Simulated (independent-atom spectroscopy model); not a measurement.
# NbInS₂: X-ray fluorescence

Material: NbInS₂, density 5.347 g/cm³ (from a DFT-relaxed cell). Calculated with the Sherman equation for a thick sample under monochromatic light: primary fluorescence only, ideal detector. Only a fixed set of main lines is modelled (Kα, Kβ; from Sc Lℓ, Lη, Lα, Lβ1-4,6,15, Lγ1-3; from Gd Mα and Mβ, which are rough), and Siegbahn partners within 80 eV are merged at their weighted mean. Lines under 1 keV or 0.3 % are left out.

Conditions: 40 keV photons, incidence 30°, take-off 60° from the surface.

```
energy (keV)  assignment  relative intensity  depth (μm)
       3.286    In Lα1,2                0.38         1.6
      16.521      Nb Kα2                24.3          36
      16.615      Nb Kα1                46.8          36
      18.617    Nb Kβ1,3                13.8          42
      18.952      Nb Kβ2                 2.1          43
      24.002      In Kα2                52.7          37
      24.210      In Kα1               100.0          37
      27.263    In Kβ1,3                32.3          43
      27.863      In Kβ2                 6.1          44
```

The depth is the 1/e sampling depth of each line in this geometry.

**Question.** How do the shares of the listed intensity compare with the atomic fractions?

**Answer.** In: 68.8 % of the intensity, 25.0 % of the atoms; Nb: 31.2 % of the intensity, 25.0 % of the atoms. Excitation, fluorescence yield and absorption in the matrix differ from line to line. No peak is listed for S (not excited, outside the range or under the cut).
